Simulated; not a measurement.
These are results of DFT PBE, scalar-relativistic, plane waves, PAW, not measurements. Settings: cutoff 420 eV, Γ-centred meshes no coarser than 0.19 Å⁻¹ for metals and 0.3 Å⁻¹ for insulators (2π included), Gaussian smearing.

Temperature and zero-point effects are left out. The comparison covers the computed candidates alone. The k mesh leaves about 4 meV/atom of noise in metals. No run is spin-polarised.

3 distinct structures were compared, and only named types are asked about.

Problem. Which is lower for BaAs₃, the BiF3 (D0_3) or the A15 structure, and by how much?

Solution. The BiF3 (D0_3) structure, by 53 meV/atom. It takes 25.5 Å³/atom against 25.7.

Run times: 5 of the runs behind this (PBE cell relaxation) took 3.1 s to 8.5 min of wall time each (median 53 s), on one thread of Arm Neoverse V1 or Intel Xeon Platinum 8259CL (Skylake/Cascade Lake), where recorded. Some shared hosts; development build.
